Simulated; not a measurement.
Crystal: SiO2.

```
Si O
1.0
     5.06052    0.00000    0.00000
    -2.53026    4.38254    0.00000
     0.00000    0.00000    5.54135
Si O
3 6
Direct
  0.50000 0.00000 0.00000
  0.50000 0.50000 0.66667
  0.00000 0.50000 0.33333
  0.20861 0.79139 0.16667
  0.20861 0.41721 0.50000
  0.41721 0.20861 0.83333
  0.79139 0.20861 0.16667
  0.79139 0.58279 0.50000
  0.58279 0.79139 0.83333
```

The cell comes from a database or a generator and needn't be the stable form of this composition.

* Program: an electronic-structure code
* Task: relaxation of cell and atoms
* Functional: BLYP
* Potentials or basis: built-in PAW
* Cutoff: 420 eV (not typed: the program's choice for these potentials)
* k mesh: 6 × 6 × 5
* Occupations: fermi-dirac, width 0.05 eV
* Spin: no spin polarisation

At the start: volume 13.66 Å³/atom.

Task: Where does the relaxation end?

Result: It ends after 8 steps and the volume is 14.14 Å³/atom (+3.6 %); space group P6_422 (No. 181, to 0.05 Å).

Step by step:
```csv
step,energy change (eV),largest force (eV/Å),volume (Å³)
1,0.0000,0.2358,122.90
2,-0.0490,0.1266,124.92
3,-0.0610,0.0189,127.02
4,-0.0611,0.0124,127.00
5,-0.0609,0.0008,127.06
6,-0.0822,0.0012,127.06
7,-0.0814,0.0001,127.30
8,-0.0823,0.0001,127.30
```

Final structure:
```
CELL_PARAMETERS angstrom
5.12141 0.00000 0.00000
-2.56071 4.43527 0.00000
0.00000 0.00000 5.60440
ATOMIC_POSITIONS crystal
Si 0.50000 0.00000 0.00000
Si 0.50000 0.50000 0.66667
Si 0.00000 0.50000 0.33333
O 0.20890 0.79110 0.16667
O 0.20890 0.41779 0.50000
O 0.41779 0.20890 0.83333
O 0.79110 0.20890 0.16667
O 0.79110 0.58221 0.50000
O 0.58221 0.79110 0.83333
```

Caveat: the plane-wave basis is chosen anew once the cell has moved, so the energies of steps on either side of that aren't comparable; the pressure holds a Pulay correction of +0.7 GPa for the finite cutoff; the PAW data sets come from PBE, with cores solved anew for the run's functional, which leaves a small shift of forces and pressure.

Cost: the BLYP cell relaxation behind this (9 atoms in its input) took 18 s (wall time) on 4 threads of AMD EPYC 7R43 (Zen 3), with a peak memory of 0.5 GiB. Launch command: `dft run input.yaml --threads 4 --pin off --max-ram 11264MiB --backend cpu --events-out ev --progress --plain --runs-dir out`. The host was shared, so the time is rough. The program was a development build.
